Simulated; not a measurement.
**ZrRu: stiffness from a series of strains**

```yaml
crystal:
  lattice:
    - [3.25000, 0.00000, 0.00000]
    - [0.00000, 3.25000, 0.00000]
    - [0.00000, 0.00000, 3.25000]
  atoms:
    - { symbol: Zr, position: [0.50000, 0.50000, 0.50000] }
    - { symbol: Ru, position: [0.00000, 0.00000, 0.00000] }
```

Atom numbers follow the list: Zr1, Ru2.

The geometry is COD entry 1539013, unchecked; take it as a test cell.

Method: DFT, PBEsol, all-electron LAPW, scalar-relativistic.

Settings: a Γ-centred 13×13×13 k mesh, Fermi–Dirac smearing of 0.08 eV, basis error target 0.25 meV/atom, no spin polarisation.

The strain is applied along the Cartesian axes of the cell as listed (the other components stay zero). Fractional coordinates are held (clamped ions).

σ is the change of stress from the unstrained cell, whose pressure is -3.16 GPa (positive in compression); in σ tension is positive, so slopes are stress–strain coefficients at that pressure. In a metal the k mesh adds noise.

Only quantities that a quadratic follows smoothly over the whole series are listed; rougher ones are left out.

```tsv
εzz	σzz (GPa)	σxx (GPa)
-0.0200	-7.18	-2.32
0.0000	0.00	0.00
0.0100	3.25	1.09
0.0200	6.26	2.13
```

Task: Fit the series and read off the stiffness at zero strain.

Result: Least-squares fits y = p0 + p1 x + p2 x² to the rows give σzz (GPa): p1 = 336, p2 = -1200; σxx (GPa): p1 = 111, p2 = -240. So C11 = 336 GPa and C12 = 111 GPa, which gives B = (C11 + 2 C12)/3 = 186 GPa.

Task: One run, at εzz = -0.0100, is withheld. Predict its row.

Result: The fits give -3.47, -1.14; the run gave -3.48, -1.13.

Cost: 5 timed runs behind this (inputs of 2 atoms) needed 30 to 97 s of wall time each (median 86 s), on one thread of Intel Xeon 6975P-C (Granite Rapids) or Intel Xeon Platinum 8488C (Sapphire Rapids). Launch command: `dft run input.yaml --threads 1 --pin off --max-ram 3072MiB --backend cpu --events-out ev --progress --plain --runs-dir out`. The hosts were shared with other jobs. The program was a development build.
